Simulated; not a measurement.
Structure: a 16-atom cell of MgZn₇O₈ (P3m1) from a materials database, at its r2SCAN minimum. The symmetry is P3m1 (No. 156, trigonal); a = 6.478 Å, c = 5.199 Å in the conventional setting, 11.81 Å³ an atom. Around Mg lie 4 O at 1.96–1.97 Å; around Zn lie 4 O at 1.97–1.98 Å; around O lie 1 Mg at 1.97 Å and 3 Zn at 1.97 Å; around O lie 4 Zn at 1.98 Å; around O lie 4 Zn at 1.97–1.98 Å; around O lie 1 Mg at 1.96 Å and 3 Zn at 1.97–1.98 Å.

```yaml
crystal:
  lattice:
    - [6.47758, 0.00000, 0.00000]
    - [-3.23879, 5.60975, 0.00000]
    - [0.00000, 0.00000, 5.19933]
  atoms:
    - { symbol: Mg, position: [0.66667, 0.33333, 0.49986] }
    - { symbol: Zn, position: [0.16594, 0.33188, 0.49784] }
    - { symbol: Zn, position: [0.83347, 0.16653, 0.00035] }
    - { symbol: Zn, position: [0.33307, 0.16653, 0.00035] }
    - { symbol: Zn, position: [0.66812, 0.83406, 0.49784] }
    - { symbol: Zn, position: [0.16594, 0.83406, 0.49784] }
    - { symbol: Zn, position: [0.83347, 0.66693, 0.00035] }
    - { symbol: Zn, position: [0.33333, 0.66667, 0.99863] }
    - { symbol: O, position: [0.66667, 0.33333, 0.87902] }
    - { symbol: O, position: [0.33333, 0.66667, 0.37975] }
    - { symbol: O, position: [0.66683, 0.83342, 0.87938] }
    - { symbol: O, position: [0.16658, 0.83342, 0.87938] }
    - { symbol: O, position: [0.16658, 0.33317, 0.87938] }
    - { symbol: O, position: [0.83248, 0.16752, 0.38069] }
    - { symbol: O, position: [0.33504, 0.16752, 0.38069] }
    - { symbol: O, position: [0.83248, 0.66496, 0.38069] }
```

The questions ask for values computed with an electronic-structure code on this geometry. (Simulation; spin polarisation is off.)

(1) Is there a gap with PBE, and of what kind?

(2) How does the gap change from PBE to r2SCAN (6×6×6)?

(3) How does the gap change from PBE to HSE06 (6×6×4)?

(4) How does the gap change from PBE to PBE0 (6×6×4)?

(5) What are ε∞ and the Born charges with r2SCAN?

(6) What do these levels agree on?

Answers

(1) With PBE the gap is 1.10 eV and direct, at Γ.

(2) With r2SCAN the gap is 1.54 eV and direct, at Γ. The gap differs by +0.44 eV from PBE's.

(3) HSE06 gives a direct gap of 2.82 eV at Γ. The gap differs by +1.72 eV from PBE's.

(4) The PBE0 gap is direct at Γ: 3.50 eV. The gap differs by +2.40 eV from PBE's.

(5) The electronic dielectric tensor ε∞ is 4.04 along x and y, 4.09 along z. Born charges, averaged over directions: Mg +1.92, Zn +2.07 to +2.11, O -2.11 to -2.00 e. The program notes that the ground state's band table doesn't vouch for all the bands that the response reads.

(6) r2SCAN covers 26 % of the step from PBE to HSE06. All these functionals give a gap of the same kind, direct.

The meshes of the hybrids are coarse, so their gaps aren't converged to the digits shown.

Cost: 7 timed runs behind this (inputs of 16 atoms) took 12 s to 6.2 min of wall time each (median 28 s), on one NVIDIA H100 GPU, with 2 threads of AMD EPYC 7R13 (Zen 3). For example: r2SCAN single point, 12 s; r2SCAN relaxation, 15 s; PBE band structure, 16 s; PBE relaxation, 28 s; PBE0 single point, 4.8 min; HSE06 single point, 4.8 min. The times give a sense of scale, and aren't a controlled comparison. The hosts were shared with other jobs. The program was a development build.
